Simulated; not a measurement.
**Band edges of CsCl (Pm-3m)**

```xyz
2
Lattice="4.1402 0.0000 0.0000 0.0000 4.1402 0.0000 0.0000 0.0000 4.1402" Properties=species:S:1:pos:R:3 pbc="T T T"
Cs    0.0000    0.0000    0.0000
Cl    2.0701    2.0701    2.0701
```

The conventional cell has a = 4.140 Å, b = 4.140 Å, c = 4.140 Å, α = 90.00°, β = 90.00°, γ = 90.00°. Cs (atom 1) has 8 Cl at 3.59 Å as nearest neighbours. Cl (atom 2) is surrounded by 8 Cs at 3.59 Å.

Unless marked otherwise, the numbers come from r²SCAN, all-electron LAPW, scalar-relativistic. k mesh 6×6×6, fixed occupations, basis error target 1 meV/atom. The cell was relaxed by PAW under this functional.

Extrema are searched on a 10×10×10 mesh and refined by Newton steps; masses come from band slopes 0.005 Å⁻¹ away, 1/m* = (1/ħ²) d²E/dk², negative for holes (the finite step makes the lightest masses up to about 3 % heavy). k is in units of the reciprocal vectors.

**Question.** Where are the band edges, and is the gap direct?

**Answer.** The valence maximum lies at Gamma (0.000, 0.000, 0.000) and the conduction minimum at Gamma (0.000, 0.000, 0.000), so the generalised Kohn-Sham gap of 5.913 eV is direct. A further conduction extremum at M (0.000, -0.500, -0.500) lies 0.643 eV from the edge (3 equivalent points). A further valence extremum at M (0.000, -0.500, -0.500) lies 0.058 eV from the edge (3 equivalent points).

**Question.** Several bands lie at or near the electron edge, or its surface isn't an ellipsoid. What are the masses by direction?

**Answer.** 

```json
{"direction": "100", "branch from the edge": "1", "its level at the point (eV from the edge)": "0.000", "m*/mₑ": "1.29"}
{"direction": "100", "branch from the edge": "2", "its level at the point (eV from the edge)": "0.000", "m*/mₑ": "0.36"}
{"direction": "100", "branch from the edge": "3", "its level at the point (eV from the edge)": "0.096", "m*/mₑ": "0.353"}
{"direction": "110", "branch from the edge": "1", "its level at the point (eV from the edge)": "0.000", "m*/mₑ": "0.783"}
{"direction": "110", "branch from the edge": "2", "its level at the point (eV from the edge)": "0.000", "m*/mₑ": "0.439"}
{"direction": "110", "branch from the edge": "3", "its level at the point (eV from the edge)": "0.096", "m*/mₑ": "0.353"}
{"direction": "111", "branch from the edge": "1", "its level at the point (eV from the edge)": "0.000", "m*/mₑ": "0.563"}
{"direction": "111", "branch from the edge": "2", "its level at the point (eV from the edge)": "0.000", "m*/mₑ": "0.563"}
{"direction": "111", "branch from the edge": "3", "its level at the point (eV from the edge)": "0.096", "m*/mₑ": "0.353"}
{"direction": "11-2", "branch from the edge": "1", "its level at the point (eV from the edge)": "0.000", "m*/mₑ": "0.783"}
{"direction": "11-2", "branch from the edge": "2", "its level at the point (eV from the edge)": "0.000", "m*/mₑ": "0.439"}
{"direction": "11-2", "branch from the edge": "3", "its level at the point (eV from the edge)": "0.096", "m*/mₑ": "0.353"}
```

**Question.** Several bands lie at or near the hole edge, or its surface isn't an ellipsoid. What are the masses by direction?

**Answer.** 

| direction | branch from the edge | its level at the point (eV from the edge) | m*/mₑ |
| --- | --- | --- | --- |
| 100 | 1 | 0.000 | -4.22 |
| 100 | 2 | 0.000 | -4.22 |
| 100 | 3 | 0.000 | -0.635 |
| 110 | 1 | 0.000 | -4.22 |
| 110 | 2 | 0.000 | -2.84 |
| 110 | 3 | 0.000 | -0.685 |
| 111 | 1 | 0.000 | -3.19 |
| 111 | 2 | 0.000 | -3.19 |
| 111 | 3 | 0.000 | -0.704 |
| 11-2 | 1 | 0.000 | -3.63 |
| 11-2 | 2 | 0.000 | -3.21 |
| 11-2 | 3 | 0.000 | -0.684 |

**Question.** Along the Cartesian direction 110 the conduction slope is 0.04867 eV·Å one step out. What is it four steps out, and what does that say?

**Answer.** 0.1945 eV·Å, 3.996 times the first; a parabola would give 4, so the band is nearly parabolic here.

**Question.** What electronic dielectric constant and refractive index follow from the same bands (independent particles)?

**Answer.** ε∞ = (2.91, 2.91, 2.91), so n ≈ √ε∞ = 1.70 (mean over directions) well under the gap and the normal reflectivity is ((n − 1)/(n + 1))² = 0.068. Local fields, left out here, lower ε∞ by several per cent.

**Question.** What gap does PAW give in the same cell?

**Answer.** 5.913 eV, 0 meV from the LAPW value.

**Question.** Cells strained by ±0.5 % (all lengths, zz alone, equal engineering shears γ in yz, zx, xy; ions relaxed) give deformation potentials. How do the edge levels move, in eV per unit strain against the centre of the top valence set?

**Answer.** 

```tsv
point	k	side	bands	level (eV)	d/dlnV	d/dε_zz	d/dγ	split/ε_zz	split/γ
Gamma	0.00 0.00 0.00	valence	3	0.000	0.00	0.00	0.00*	3.05	1.17
M	0.00 0.50 0.50	valence	1	-0.058	0.56	1.71	0.00	–	–
M	0.50 0.50 0.00	valence	1	-0.058	0.56	-1.74	0.00	–	–
R	-0.50 -0.50 -0.50	valence	3	-1.064	2.45	2.45	0.00	0.77	0.20
X	0.00 -0.50 0.00	valence	2	-0.222	0.90	0.39	0.00*	4.71	2.74
X	0.00 -0.50 0.00	conduction	1	6.950	-0.53	0.65	0.00*	–	–
X	0.00 0.00 -0.50	valence	2	-0.222	0.90	1.92	0.00*	0.00	2.74
X	0.00 0.00 -0.50	conduction	1	6.950	-0.53	-2.89	0.00*	–	–
```

For the triplet at Γ the single level moves against the pair by 3bε_zz and by 3√3 d (γ/2), so b = -1.02 eV and d = -0.45 eV.

Sets with another level within 0.15 eV are left out, since it mixes in under strain; the reference set stays in any case. Entries marked * vanish by symmetry to first order; what they show is the residue of the finite step. These cells use a basis error target of 0.5 meV/atom.

Keep in mind: no spin-orbit coupling on heavy atoms; semilocal gaps are low, and what follows the gap (onsets, screening, light masses) shifts with it; without spin-orbit coupling, bands that meet at the valence top are not the light and heavy holes of experiment; the frozen-core PAW files of the compared runs were fitted under PBE, their cores solved anew for this functional.

Timing: 11 timed runs behind this (inputs of 2 atoms) needed 8.3 to 46 s of wall time each (median 12 s), on one thread of Arm Neoverse V1. Of these: r2SCAN band structure, 46 s. Launch command: `dft run input.yaml --threads 1 --pin off --max-ram 3072MiB --backend cpu --events-out ev --progress --plain --runs-dir out`. The hosts were shared, so the times are rough. The program was a development build.
